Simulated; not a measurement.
**Random displacements in ZrO2**

Computed with DFT PBE, scalar-relativistic, plane waves, PAW. Settings: plane waves to 420 eV, k-mesh 6×6×6 (Γ-centred), Gaussian smearing 0.05 eV. No spin polarisation. Energies are free energies at this smearing, counted from the undisturbed cell; pressure is positive in compression.

Reference structure (as given, not relaxed at this level; this fluorite-type form isn't the usual structure):

```xyz
12
Lattice="5.0700 0.0000 0.0000 0.0000 -5.0700 0.0000 0.0000 0.0000 -5.0700" Properties=species:S:1:pos:R:3 pbc="T T T"
Zr    0.0000   -2.5350   -2.5350
Zr    2.5350    0.0000   -2.5350
Zr    2.5350   -2.5350    0.0000
Zr    0.0000    0.0000    0.0000
O     1.2675   -1.2675   -1.2675
O     3.8025   -3.8025   -1.2675
O     3.8025   -1.2675   -3.8025
O     1.2675   -3.8025   -3.8025
O     3.8025   -3.8025   -3.8025
O     1.2675   -1.2675   -3.8025
O     1.2675   -3.8025   -1.2675
O     3.8025   -1.2675   -1.2675
```

The atoms are displaced (Å, in the unstrained cell):

```csv
atom,ux,uy,uz
Zr1,0.060,0.156,-0.039
Zr2,0.002,0.014,-0.013
Zr3,-0.062,-0.161,0.110
Zr4,0.093,-0.055,0.068
O5,-0.062,0.033,-0.102
O6,0.054,0.062,0.070
O7,-0.049,0.051,-0.027
O8,0.110,-0.080,-0.019
O9,-0.092,-0.055,0.002
O10,0.005,-0.127,-0.092
O11,-0.127,0.075,0.014
O12,0.069,0.087,0.028
```

Strain (Voigt, engineering shear): (-0.0117, 0.0120, 0.0108, 0.0068, -0.0270, -0.0039).

**Question.** What are the energy change, the stress and the forces?

**Answer.** ΔE = 121.0 meV/atom; stress (xx, yy, zz, yz, xz, xy; compression positive) (17.39, 7.25, 5.42, -4.05, 0.85, 1.47) GPa; gap on the mesh 2.88 eV.
```
atom Fx (eV/Å) Fy Fz
 Zr1      -2.48  -1.44   2.03
 Zr2       2.04  -0.11   2.30
 Zr3       2.41   0.76  -3.18
 Zr4      -2.59   0.73  -2.58
  O5       1.57   0.83   0.44
  O6      -1.78  -0.12  -0.66
  O7       0.42  -0.57   0.65
  O8      -2.62  -0.27   0.94
  O9       2.28   0.55   0.52
 O10      -0.15   0.78   0.45
 O11       1.70  -0.66  -0.14
 O12      -0.80  -0.48  -0.78
```

Cost: 1 run of about 1.3 core-minutes, on Arm Neoverse V2 (shared hosts).